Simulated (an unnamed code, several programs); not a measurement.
LaNbO4 (started from an entry of an open crystallographic database), relaxed with r2SCAN in the unnamed code (plane waves, PAW): space group C2/c (No. 15), monoclinic; a = 7.633 Å, b = 11.624 Å, c = 5.397 Å, β = 134.8° in the conventional setting, 14.16 Å³ an atom. La is surrounded by 8 O at 2.51 Å; Nb is surrounded by 4 O at 1.87 Å; O is surrounded by 1 Nb at 1.87 Å and 2 La at 2.51 Å. The cell was then scaled with its shape and fractional coordinates held, which makes it stiffer than a relaxed compression. Spin-unpolarised throughout; all numbers are computed.

| V (Å³/atom) | E (meV/atom) |
| --- | --- |
| 13.306 | 32.99 |
| 13.731 | 7.83 |
| 14.155 | 0.00 |
| 15.005 | 26.73 |

Question: Pass a cubic E = c₀ + c₁u + c₂u² + c₃u³, with u = V − 14.049 Å³, through these points.

Answer: c₀ = 0.47, c₁ = -8.937, c₂ = 43.032, c₃ = -5.1787 (meV and Å³).

Question: Where is the minimum, and what bulk modulus follows?

Answer: dE/du = 0 at u = +0.106, so V₀ = 14.15 Å³. B = V₀ d²E/dV² = 14.15 × (2c₂ + 6c₃u) = 14.15 × 82.775 = 1172 meV/Å³, and 1 meV/Å³ is 0.16022 GPa: 188 GPa. A third-order Birch-Murnaghan fit to all five points gives 14.16 Å³ and 186 GPa.

Question: Predict the energy and the pressure at the withheld volume, 14.580 Å³.

Answer: With u = +0.531: E ≈ 7.08 meV and P = −dE/dV ≈ -5.19 GPa. The run gives 7.01 meV and, from its stress, -5.17 GPa.

Timing: 5 of the runs behind this (r2SCAN single point; inputs of 12 atoms) needed 25 to 31 s of wall time each (median 26 s), on 2 threads of Arm Neoverse V2. Launch command: `dft run input.yaml --threads 2 --pin off --max-ram 3686MiB --backend cpu --events-out ev --progress --plain --runs-dir out`. The hosts were shared, so the times are rough. The unnamed code was a development build.
